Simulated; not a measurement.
What moves the pressure of MgSe?

```xyz
2
Lattice="0.0000 2.7255 2.7255 2.7255 0.0000 2.7255 2.7255 2.7255 0.0000" Properties=species:S:1:pos:R:3 pbc="T T T"
Mg    0.0000    0.0000    0.0000
Se    2.7255    2.7255    2.7255
```

Atom numbers follow the list: Mg1, Se2.

The cell is COD entry 9008673, as deposited and not checked against the literature; nothing was relaxed. It is an old determination, and later ones may differ.

Theory: DFT, PBE, all-electron LAPW, scalar-relativistic.

The runs use a Γ-centred 8×8×8 k mesh, Fermi–Dirac smearing of 0.02 eV, basis error target 1 meV/atom, no spin polarisation.

In this reference run the pressure is 2.0 GPa (positive in compression). Each change below is made alone, on the same k mesh, with fractional coordinates held unless an atom is moved; x, y and z are the Cartesian axes.

(1) One change shifts the pressure by -1.3 GPa. Which?
A. volume scaled by 1.02
B. xy engineering shear strain of -3 %
C. atom 1 (Mg) moved by (0.1200, 0.0000, 0.0000) Å
D. x and y strained by -1.5 %, z held
E. volume scaled by 0.98

Results:

(1) A. The others give: volume scaled by 0.98, +1.4 GPa; atom 1 (Mg) moved by (0.1200, 0.0000, 0.0000) Å, +0.4 GPa; xy engineering shear strain of -3 %, 0.0 GPa; x and y strained by -1.5 %, z held, +2.2 GPa.

Cost: 6 timed runs behind this (inputs of 2 atoms) took 4.3 to 13 s of wall time each (median 9.4 s), on one thread of Arm Neoverse V1 (where recorded). Some hosts were shared, and the program was a development build.
